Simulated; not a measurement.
Starting structure of a cell relaxation (symmetry kept):

```cif
data_structure
_symmetry_space_group_name_H-M 'P 1'
_symmetry_Int_Tables_number 1
_cell_length_a 7.4165
_cell_length_b 7.4165
_cell_length_c 7.4165
_cell_angle_alpha 147.506
_cell_angle_beta 147.506
_cell_angle_gamma 46.615
_cell_volume 117.30
loop_
_atom_site_label
_atom_site_type_symbol
_atom_site_fract_x
_atom_site_fract_y
_atom_site_fract_z
_atom_site_occupancy
Ba1 Ba 0.00000 0.00000 0.00000 1
Zn1 Zn 0.75000 0.25000 0.50000 1
Zn2 Zn 0.25000 0.75000 0.50000 1
As1 As 0.63602 0.63602 0.00000 1
As2 As 0.36398 0.36398 0.00000 1
```

Computed with an electronic-structure code, DFT PBE+D3(BJ), scalar-relativistic, plane waves, PAW.

Plane waves to 420 eV, a k mesh through Γ of 12×12×12 on the computed 5-atom cell and Gaussian smearing (0.10 eV); no spin polarisation.

Task: What does it relax to?

Result: The volume drops by 1.15 Å³/atom to 22.31 Å³/atom, and the energy falls by 9.4 meV/atom. Final structure:
```
Ba Zn As
1.0
    -2.04226    2.04226    6.68648
     2.04226   -2.04226    6.68648
     2.04226    2.04226   -6.68648
Ba Zn As
1 2 2
Direct
  0.00000 0.00000 0.00000
  0.75000 0.25000 0.50000
  0.25000 0.75000 0.50000
  0.63435 0.63435 0.00000
  0.36565 0.36565 0.00000
```

Cost: 1 run of about 1.3 core-minutes, on AMD EPYC 9B45 (Zen 5) (shared hosts).